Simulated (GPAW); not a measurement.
Set up this calculation in GPAW 26.7.0, as an ASE script.

| Item | Value |
| --- | --- |
| Task | equation of state |
| Functional | PBE |
| Potentials or basis | GPAW PAW data sets (gpaw-data 1.2.1) |
| Cutoff | 600 eV |
| Basis | pw |
| k mesh | 8 × 8 × 8 |
| Occupations | fermi-dirac, width 0.05 eV |
| Spin | no spin polarisation |
| Maxiter | 150 |
| Eos scales | [0.94, 0.96, 0.98, 1.0, 1.02, 1.04, 1.06] |

The structure of InTe lies in InTe.xyz:

```xyz
2
Lattice="0.0000000000 3.0800000000 3.0800000000 3.0800000000 0.0000000000 3.0800000000 3.0800000000 3.0800000000 0.0000000000" Properties=species:S:1:pos:R:3 pbc="T T T"
Te     3.0800000000      3.0800000000      3.0800000000
In     0.0000000000      0.0000000000      0.0000000000
```

These files were run (other wordings do the same):

run.py

```python
from ase.eos import EquationOfState
from ase.io import Trajectory, read
from ase.units import GPa
from gpaw import GPAW, PW

atoms = read('InTe.xyz')

traj = Trajectory('eos.traj', 'w')
volumes, energies = [], []
for x in [0.94, 0.96, 0.98, 1.0, 1.02, 1.04, 1.06]:
    a = atoms.copy()
    a.set_cell(atoms.cell * x**(1 / 3), scale_atoms=True)
    calc = GPAW(mode=PW(600),
                xc='PBE',
                kpts={'size': (8, 8, 8), 'gamma': True},
                occupations={'name': 'fermi-dirac', 'width': 0.05},
                nbands=18,
                convergence={'density': 1e-05, 'energy': 1e-05},
                maxiter=150,
                txt=f'eos-{x:.2f}.txt')
    a.calc = calc
    energies.append(a.get_potential_energy(force_consistent=True))
    volumes.append(a.get_volume())
    p = -a.get_stress()[:3].mean() / GPa
    calc.write(f'eos-{x:.2f}.gpw')
    traj.write(a)
    print(f'{x:.2f} {volumes[-1]:10.4f} A^3 {energies[-1]:14.6f} eV {p:9.3f} GPa', flush=True)

v0, e0, B = EquationOfState(volumes, energies, eos='birchmurnaghan').fit()
print(f'V0 = {v0:.4f} A^3, E0 = {e0:.6f} eV, B0 = {B / GPa:.2f} GPa')
```

Potentials or basis: GPAW PAW data sets (gpaw-data 1.2.1), pw.

Launch:

```bash
$ OMP_NUM_THREADS=1 python run.py
```

It gave:

```json
{"Equilibrium volume": "30.96 Å³/atom (rough: see the caveat)", "Bulk modulus": "40 GPa (rough)"}
```

Caveat: the minimum lies near or beyond the end of the volumes run.

It took 85 s on 1 thread of Intel(R) Xeon(R) Platinum 8488C (Sapphire Rapids), with other jobs on the host, peak memory 0.29 GiB.
